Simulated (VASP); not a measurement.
# CaIn under changes of volume

One of the cells (28.954 Å³/atom); the others are scaled copies at fixed shape and fractional positions:

```
In Ca
1.0
     3.86882    0.00000    0.00000
     0.00000    3.86882    0.00000
     0.00000    0.00000    3.86882
In Ca
1 1
Direct
  0.50000 0.50000 0.50000
  0.00000 0.00000 0.00000
```

The cell comes from a database or a generator and needn't be the stable form of this composition.

- Program: VASP 6.6.1
- Functional: PBE
- Potentials or basis: VASP PAW PBE potentials, release 64 (In_d, Ca_sv)
- Cutoff: 520 eV
- k mesh: 7 × 7 × 7
- Occupations: fermi-dirac, width 0.05 eV
- Spin: no spin polarisation

```tsv
volume (Å³/atom)	energy over the lowest point (meV/atom)	pressure (GPa)
26.683	20.71	3.2
27.251	10.91	2.2
27.818	4.42	1.3
28.954	0.00	-0.2
29.521	1.53	-0.8
30.089	?	?
```

Task: What does the run at 30.089 Å³/atom give?

Result: Energy over the lowest point 5.22 meV/atom; pressure -1.4 GPa.

Worked out: A Birch-Murnaghan fit of order 3 (a polynomial in V^(-2/3)) to the other rows has its minimum at 28.87 Å³/atom with B0 = V·E''(V) = 35 GPa and B' = 4.3. It gives 5.23 meV/atom at 30.089 Å³/atom, against the run's 5.22, and -dE/dV = -1.3 GPa, against -1.4.

Energies are extrapolated to zero smearing.

Run times: 6 timed runs behind this (PBE equation of state; inputs of 2 atoms) took 12 to 17 s of wall time each (median 15 s), on one MPI rank of Intel Xeon Platinum 8488C (Sapphire Rapids). Launch command: `mpirun -np 1 vasp_std > vasp.out`. The hosts were shared with other jobs, which can slow a run.
